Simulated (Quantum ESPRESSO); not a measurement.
# W (Fm-3m) in Quantum ESPRESSO: a series of runs

One crystal, W, is run at these levels: r2SCAN; tasks: single point, equation of state.

Program: Quantum ESPRESSO 7.5. These are calculated values, not measurements. Logs are shortened: lines on timing, memory, paths and dates and some standing lists are left out, and cuts for length are marked.

## 1. The structure

Symmetry: Fm-3m, No. 225, cubic system. Conventional cell: a = 4.060 Å, b = 4.060 Å, c = 4.060 Å, α = 90.00°, β = 90.00°, γ = 90.00°. W (site symmetry m-3m) is surrounded by 12 W at 2.87 Å.

This isn't the form of W at room conditions, which is bcc.

## 2. Single point, r2SCAN, 15.73 Å³/atom

The input, pw.in:

```
&CONTROL
  calculation = 'scf'
  prefix = 'pwscf'
  outdir = './tmp'
  pseudo_dir = './pseudo'
  tprnfor = .true.
  tstress = .true.
  disk_io = 'nowf'
/
&SYSTEM
  ibrav = 0
  nat = 1
  ntyp = 1
  ecutwfc = 75
  nbnd = 21
  input_dft = 'r2scan'
  occupations = 'smearing'
  smearing = 'fd'
  degauss = 0.00367493
  nosym = .true.
  nr1 = 32
  nr2 = 32
  nr3 = 32
/
&ELECTRONS
  conv_thr = 1d-08
  electron_maxstep = 120
  mixing_beta = 0.5
/
ATOMIC_SPECIES
W    183.8400 W_ONCV_PBE-1.2.upf
CELL_PARAMETERS angstrom
   0.0000000000    1.9885598007    1.9885598007
   1.9885598007    0.0000000000    1.9885598007
   1.9885598007    1.9885598007    0.0000000000
ATOMIC_POSITIONS crystal
W      0.0000000000    0.0000000000    0.0000000000
K_POINTS automatic
8 8 8 0 0 0
```

Potentials or basis: SG15 PBE 1.2.

On the command line:

```
$ OMP_NUM_THREADS=1 mpirun -n 2 pw.x -nk 2 -in pw.in > pw.out
```

pw.out:

```text
This program is part of the open-source Quantum ESPRESSO suite
     for quantum simulation of materials; please cite
         "P. Giannozzi et al., J. Phys.:Condens. Matter 21 395502 (2009);
         "P. Giannozzi et al., J. Phys.:Condens. Matter 29 465901 (2017);
         "P. Giannozzi et al., J. Chem. Phys. 152 154105 (2020);
     in publications or presentations arising from this work. More details at

     IMPORTANT: XC functional enforced from input :
     Exchange-correlation= R2SCAN
                           (   0   0   0   0   0 497 498)
     Any further DFT definition will be discarded
     Please, verify this is what you really want

     K-points division:     npool     =       2
     Subspace diagonalization in iterative solution of the eigenvalue problem:
     a serial algorithm will be used

     G-vector sticks info
     --------------------
     sticks:   dense  smooth     PW     G-vecs:    dense   smooth      PW
     Sum         583     583    199                 9377     9377    1807

     Using Slab Decomposition

     bravais-lattice index     =            0
     lattice parameter (alat)  =       5.3144  a.u.
     unit-cell volume          =     106.1311 (a.u.)^3
     number of atoms/cell      =            1
     number of atomic types    =            1
     number of electrons       =        28.00
     number of Kohn-Sham states=           21
     kinetic-energy cutoff     =      75.0000  Ry
     charge density cutoff     =     300.0000  Ry
     scf convergence threshold =      1.0E-08
     mixing beta               =       0.5000
     number of iterations used =            8  plain     mixing
     Exchange-correlation= R2SCAN
                           (   0   0   0   0   0 497 498)

     celldm(1)=   5.314379  celldm(2)=   0.000000  celldm(3)=   0.000000
     celldm(4)=   0.000000  celldm(5)=   0.000000  celldm(6)=   0.000000

     crystal axes: (cart. coord. in units of alat)
               a(1) = (   0.000000   0.707107   0.707107 )
               a(2) = (   0.707107   0.000000   0.707107 )
               a(3) = (   0.707107   0.707107   0.000000 )

     reciprocal axes: (cart. coord. in units 2 pi/alat)
               b(1) = ( -0.707107  0.707107  0.707107 )
               b(2) = (  0.707107 -0.707107  0.707107 )
               b(3) = (  0.707107  0.707107 -0.707107 )

     PseudoPot. # 1 for W  read from file:
     W_ONCV_PBE-1.2.upf
     Pseudo is Norm-conserving, Zval = 28.0
     Generated using ONCVPSP code by D. R. Hamann
     Using radial grid of  602 points,  8 beta functions with:
                l(1) =   0
                l(2) =   0
                l(3) =   1
                l(4) =   1
                l(5) =   2
                l(6) =   2
                l(7) =   3
                l(8) =   3

     atomic species   valence    mass     pseudopotential
     W                28.00   183.84000     W ( 1.00)

     No symmetry found

   Cartesian axes

     site n.     atom                  positions (alat units)
         1        W      tau(   1) = (   0.0000000   0.0000000   0.0000000  )

     number of k points=   260  Fermi-Dirac smearing, width (Ry)=  0.0037

     Number of k-points >= 100: set verbosity='high' to print them.

     Dense  grid:     9377 G-vectors     FFT dimensions: (  32,  32,  32)

     WARNING: libxc functional with ID  497 depends
      on external parameters: check the user_guide of
      QE if you need to modify them or to check their
      default values.

     WARNING: libxc functional with ID  498 depends
      on external parameters: check the user_guide of
      QE if you need to modify them or to check their
      default values.

     Initial potential from superposition of free atoms

     starting charge      27.9330, renormalised to      28.0000
     Starting wfcs are random

     Self-consistent Calculation

     iteration #  1     ecut=    75.00 Ry     beta= 0.50
     Davidson diagonalization with overlap
     ethr =  1.00E-02,  avg # of iterations =  8.0

     total energy              =    -542.53736391 Ry
     estimated scf accuracy    <      48.43257439 Ry

     iteration #  2     ecut=    75.00 Ry     beta= 0.50
     Davidson diagonalization with overlap
     ethr =  1.00E-02,  avg # of iterations =  1.0

     total energy              =    -542.75481618 Ry
     estimated scf accuracy    <      14.35191161 Ry

     iteration #  3     ecut=    75.00 Ry     beta= 0.50
     Davidson diagonalization with overlap
     ethr =  1.00E-02,  avg # of iterations =  1.0

     total energy              =    -542.76444565 Ry
     estimated scf accuracy    <       0.06256257 Ry

     iteration #  4     ecut=    75.00 Ry     beta= 0.50
     Davidson diagonalization with overlap
     ethr =  2.23E-04,  avg # of iterations =  1.2

     total energy              =    -542.76503758 Ry
     estimated scf accuracy    <       0.00153705 Ry

     iteration #  5     ecut=    75.00 Ry     beta= 0.50
     Davidson diagonalization with overlap
     ethr =  5.49E-06,  avg # of iterations =  2.3

     total energy              =    -542.76505563 Ry
     estimated scf accuracy    <       0.00011983 Ry

     iteration #  6     ecut=    75.00 Ry     beta= 0.50
     Davidson diagonalization with overlap
     ethr =  4.28E-07,  avg # of iterations =  1.3

     total energy              =    -542.76506124 Ry
     estimated scf accuracy    <       0.00003125 Ry

     iteration #  7     ecut=    75.00 Ry     beta= 0.50
     Davidson diagonalization with overlap
     ethr =  1.12E-07,  avg # of iterations =  1.0

     total energy              =    -542.76506145 Ry
     estimated scf accuracy    <       0.00000030 Ry

     iteration #  8     ecut=    75.00 Ry     beta= 0.50
     Davidson diagonalization with overlap
     ethr =  1.08E-09,  avg # of iterations =  2.0

     total energy              =    -542.76506146 Ry
     estimated scf accuracy    <       0.00000003 Ry

     iteration #  9     ecut=    75.00 Ry     beta= 0.50
     Davidson diagonalization with overlap
     ethr =  1.20E-10,  avg # of iterations =  1.3

     End of self-consistent calculation

     Number of k-points >= 100: set verbosity='high' to print the bands.

     the Fermi energy is    34.5752 ev

!    total energy              =    -542.76506147 Ry
     estimated scf accuracy    <          3.2E-09 Ry
     smearing contrib. (-TS)   =      -0.00095801 Ry
     internal energy E=F+TS    =    -542.76410346 Ry

     The total energy is F=E-TS. E is the sum of the following terms:
     one-electron contribution =    -117.53566728 Ry
     hartree contribution      =      94.59825227 Ry
     xc contribution           =     -41.55483896 Ry
     ewald contribution        =    -478.27184949 Ry

     convergence has been achieved in   9 iterations

     Forces acting on atoms (cartesian axes, Ry/au):

     atom    1 type  1   force =     0.00000000    0.00000000    0.00000000

     Total force =     0.000000     Total SCF correction =     0.000016

     Computing stress (Cartesian axis) and pressure

          total   stress  (Ry/bohr**3)                   (kbar)     P=      -24.42
  -0.00016598  -0.00000000   0.00000000          -24.42       -0.00        0.00
  -0.00000000  -0.00016598   0.00000000           -0.00      -24.42        0.00
   0.00000000   0.00000000  -0.00016597            0.00        0.00      -24.42

=------------------------------------------------------------------------------=
   JOB DONE.
=------------------------------------------------------------------------------=
```

Wall time 92 s (2 MPI ranks of Arm Neoverse V2, shared host); peak memory 0.2 GiB.

Results:

```
Free energy            : -7384.6949 eV
Pressure               : -2.4 GPa
Band gap on the k mesh : none (metal or under the smearing width)
```

Caveat: the k mesh is coarse; the potentials were made for another functional, which shifts forces and pressure.

## 3. Single point, r2SCAN, 16.06 Å³/atom

pw.in, as its differences from that of step 2:

```diff
@@ -32,5 +32,5 @@
 CELL_PARAMETERS angstrom
-   0.0000000000    1.9885598007    1.9885598007
-   1.9885598007    0.0000000000    1.9885598007
-   1.9885598007    1.9885598007    0.0000000000
+   0.0000000000    2.0025642044    2.0025642044
+   2.0025642044    0.0000000000    2.0025642044
+   2.0025642044    2.0025642044    0.0000000000
 ATOMIC_POSITIONS crystal
```

Potentials or basis: SG15 PBE 1.2.

On the command line:

```
$ OMP_NUM_THREADS=1 mpirun -n 2 pw.x -nk 2 -in pw.in > pw.out
```

It took 92 s on 2 MPI ranks of Arm Neoverse V2, shared host; peak memory 0.2 GiB.

It converged, with:

```
Free energy            : -7384.6835 eV
Pressure               : -8.5 GPa
Band gap on the k mesh : none (metal or under the smearing width)
```

Caveat: the k mesh is coarse; the potentials were made for another functional, which shifts forces and pressure.

## 4. Single point, r2SCAN, 16.40 Å³/atom

pw.in, as its differences from that of step 3:

```diff
@@ -32,5 +32,5 @@
 CELL_PARAMETERS angstrom
-   0.0000000000    2.0025642044    2.0025642044
-   2.0025642044    0.0000000000    2.0025642044
-   2.0025642044    2.0025642044    0.0000000000
+   0.0000000000    2.0163754284    2.0163754284
+   2.0163754284    0.0000000000    2.0163754284
+   2.0163754284    2.0163754284    0.0000000000
 ATOMIC_POSITIONS crystal
```

On the command line:

```
$ OMP_NUM_THREADS=1 mpirun -n 2 pw.x -nk 2 -in pw.in > pw.out
```

It took 92 s on 2 MPI ranks of Arm Neoverse V2, shared host; peak memory 0.2 GiB.

Results (log left out):

```yaml
Free_energy: -7384.6602 eV
Pressure: -14.0 GPa
Band_gap_on_the_k_mesh: none (metal or under the smearing width)
```

Caveat: the k mesh is coarse; the potentials were made for another functional, which shifts forces and pressure.

## 5. Single point, r2SCAN, 16.73 Å³/atom

pw.in, as its differences from that of step 4:

```diff
@@ -32,5 +32,5 @@
 CELL_PARAMETERS angstrom
-   0.0000000000    2.0163754284    2.0163754284
-   2.0163754284    0.0000000000    2.0163754284
-   2.0163754284    2.0163754284    0.0000000000
+   0.0000000000    2.0300000000    2.0300000000
+   2.0300000000    0.0000000000    2.0300000000
+   2.0300000000    2.0300000000    0.0000000000
 ATOMIC_POSITIONS crystal
```

On the command line:

```
$ OMP_NUM_THREADS=1 mpirun -n 2 pw.x -nk 2 -in pw.in > pw.out
```

Run time: 93 s. Hardware: 2 MPI ranks of Arm Neoverse V2, shared host; peak memory 0.2 GiB.

It converged, with:

```yaml
Free_energy: -7384.6259 eV
Pressure: -18.9 GPa
Band_gap_on_the_k_mesh: none (metal or under the smearing width)
```

Caveat: the k mesh is coarse; the potentials were made for another functional, which shifts forces and pressure.

## 6. Single point, r2SCAN, 17.07 Å³/atom

pw.in, as its differences from that of step 5:

```diff
@@ -32,5 +32,5 @@
 CELL_PARAMETERS angstrom
-   0.0000000000    2.0300000000    2.0300000000
-   2.0300000000    0.0000000000    2.0300000000
-   2.0300000000    2.0300000000    0.0000000000
+   0.0000000000    2.0434441004    2.0434441004
+   2.0434441004    0.0000000000    2.0434441004
+   2.0434441004    2.0434441004    0.0000000000
 ATOMIC_POSITIONS crystal
```

Potentials or basis: SG15 PBE 1.2.

On the command line:

```
$ OMP_NUM_THREADS=1 mpirun -n 2 pw.x -nk 2 -in pw.in > pw.out
```

It took 92 s on 2 MPI ranks of Arm Neoverse V2, shared host; peak memory 0.22 GiB.

Results (log left out):

* Free energy: -7384.5818 eV
* Pressure: -23.4 GPa
* Band gap on the k mesh: none (metal or under the smearing width)

Caveat: the k mesh is coarse; the potentials were made for another functional, which shifts forces and pressure.

## 7. Single point, r2SCAN, 17.40 Å³/atom

pw.in, as its differences from that of step 6:

```diff
@@ -32,5 +32,5 @@
 CELL_PARAMETERS angstrom
-   0.0000000000    2.0434441004    2.0434441004
-   2.0434441004    0.0000000000    2.0434441004
-   2.0434441004    2.0434441004    0.0000000000
+   0.0000000000    2.0567135898    2.0567135898
+   2.0567135898    0.0000000000    2.0567135898
+   2.0567135898    2.0567135898    0.0000000000
 ATOMIC_POSITIONS crystal
```

On the command line:

```
$ OMP_NUM_THREADS=1 mpirun -n 2 pw.x -nk 2 -in pw.in > pw.out
```

Run time: 92 s. Hardware: 2 MPI ranks of Arm Neoverse V2, shared host; peak memory 0.22 GiB.

It converged, with:

* Free energy: -7384.5288 eV
* Pressure: -27.4 GPa
* Band gap on the k mesh: none (metal or under the smearing width)

Caveat: the k mesh is coarse; the potentials were made for another functional, which shifts forces and pressure.

## 8. Single point, r2SCAN, 17.73 Å³/atom

pw.in, as its differences from that of step 7:

```diff
@@ -32,5 +32,5 @@
 CELL_PARAMETERS angstrom
-   0.0000000000    2.0567135898    2.0567135898
-   2.0567135898    0.0000000000    2.0567135898
-   2.0567135898    2.0567135898    0.0000000000
+   0.0000000000    2.0698140295    2.0698140295
+   2.0698140295    0.0000000000    2.0698140295
+   2.0698140295    2.0698140295    0.0000000000
 ATOMIC_POSITIONS crystal
```

On the command line:

```
$ OMP_NUM_THREADS=1 mpirun -n 2 pw.x -nk 2 -in pw.in > pw.out
```

Run time: 94 s. Hardware: 2 MPI ranks of Arm Neoverse V2, shared host; peak memory 0.22 GiB.

Results (log left out):

```yaml
Free_energy: -7384.4679 eV
Pressure: -31.0 GPa
Band_gap_on_the_k_mesh: none (metal or under the smearing width)
```

Caveat: the k mesh is coarse; the potentials were made for another functional, which shifts forces and pressure; the cell as given lies far from equilibrium.

## 9. Equation of state, r2SCAN

Potentials or basis: SG15 PBE 1.2.

No new run: the results of the series are fitted here.

What came out:

| Quantity | Value |
| --- | --- |
| Equilibrium volume | 15.61 Å³/atom (rough: see the caveat) |
| Bulk modulus | 311 GPa (rough) |

Energy against volume, from the lowest point:
| volume (Å³/atom) | energy (meV/atom) |
| --- | --- |
| 15.727 | 0.00 |
| 16.062 | 11.34 |
| 16.396 | 34.68 |
| 16.731 | 68.96 |
| 17.065 | 113.10 |
| 17.400 | 166.09 |
| 17.735 | 226.96 |

Caveat: the k mesh is coarse; the potentials were made for another functional, which shifts forces and pressure; the minimum lies near or beyond the end of the volumes run.
